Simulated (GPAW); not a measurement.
The system is ScF3.

```
Sc F
1.0
     4.01245    0.00000    0.00000
     0.00000    4.01245    0.00000
     0.00000    0.00000    4.01245
Sc F
1 3
Direct
  0.00000 0.00000 0.00000
  0.00000 0.00000 0.50000
  0.00000 0.50000 0.00000
  0.50000 0.00000 0.00000
```

| Item | Value |
| --- | --- |
| Program | GPAW 26.7.0 |
| Task | single point |
| Functional | PBE |
| Potentials or basis | GPAW PAW data sets (gpaw-data 1.2.1) |
| Cutoff | 800 eV |
| Basis | pw |
| k mesh | 7 × 7 × 7 |
| Occupations | fermi-dirac, width 0.05 eV |
| Spin | no spin polarisation |

On this cell: pressure 2.2 GPa; largest force zero by symmetry; band gap on the k mesh 6.36 eV, indirect (least direct gap 6.86 eV).

The same run follows on a disturbed copy (atoms moved at random, drawn with an rms of 0.05 Å):

```
Sc F
1.0
     4.01245    0.00000    0.00000
     0.00000    4.01245    0.00000
     0.00000    0.00000    4.01245
Sc F
1 3
Direct
  0.99737 0.99597 0.00862
  0.00060 0.00148 0.51843
  0.01268 0.51267 0.00044
  0.49794 0.00562 0.99442
```

**Question.** What does the disturbed cell give?

**Answer.** The energy moves by +11.7 meV/atom; pressure 2.6 GPa; largest force 0.795 eV/Å; band gap on the k mesh 6.38 eV, indirect (least direct gap 6.88 eV).

Forces on the atoms (eV/Å):
```
Sc   0.019  0.649  0.374
F   -0.040  0.074 -0.677
F   -0.083 -0.778  0.138
F    0.104  0.055  0.166
```

Stress tensor (GPa, compression positive):
```
 2.15 -0.06  0.00
-0.06  3.02 -0.03
 0.00 -0.03  2.49
```

Caveats: an odd mesh through Γ misses points on the zone boundary, where band edges often lie.

Time and hardware: of two timed runs behind this (PBE single point; inputs of 4 atoms), the shorter needed 42 s of wall time and the longer 5.7 min, on one thread of Arm Neoverse V1. The hosts were shared with other jobs.
